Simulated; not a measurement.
## LiHS: pressure against volume

LiHS, Ama2, a = 6.111 Å, b = 5.600 Å, c = 5.508 Å. The structure is a COD entry; whether it is the stable form wasn't checked. The program: r2SCAN, PAW, 500 eV, Γ-centred 4×6×6 mesh on 6 atoms, Gaussian smearing 0.02 eV; no spin polarisation. Shape and atoms are relaxed at each volume; pressure is positive in compression.

| V (Å³/atom) | P (GPa) |
| --- | --- |
| 13.826 | 3.73 |
| 14.297 | 2.66 |
| 14.768 | 1.64 |
| 15.240 | 0.77 |
| 15.711 | 0.01 |
| 16.182 | ? |
| 16.654 | -1.17 |
| 17.282 | -1.78 |

Task: Take V0 = 15.711 Å³/atom, count pressures from its P0 = 0.01 GPa, fit the third-order Birch–Murnaghan form to the other rows, and predict the missing pressure.

Result: With the Eulerian strain f = ½[(V0/V)^(2/3) − 1] and y = (P − P0)/[3f(1 + 2f)^(5/2)], the form is the line y = B0 + 1.5 B0 (B0′ − 4) f. Rows (f, y): 0.04447, 22.53; 0.03245, 23.26; 0.02106, 23.27; 0.01025, 23.49; -0.01906, 22.74; -0.03078, 22.72. Means f = 0.009732, y = 23.002; Σ(Δf)² = 0.004322, ΣΔfΔy = 0.01172; the slope is their ratio. y = 22.98 + 2.712 f GPa, so B0 = 23.0 GPa and B0′ = 4 + 2 × (2.712)/(3 × 22.98) = 4.08. At V = 16.182, f = -0.00975, y = 22.954 and P = -0.63 GPa. The run gave -0.62 GPa, so the fit is 0.01 GPa too low, within the rms miss on the fitted rows (0.04 GPa).

Cost: 8 runs of about 9.8 core-minutes in all, on Arm Neoverse V1 (shared hosts).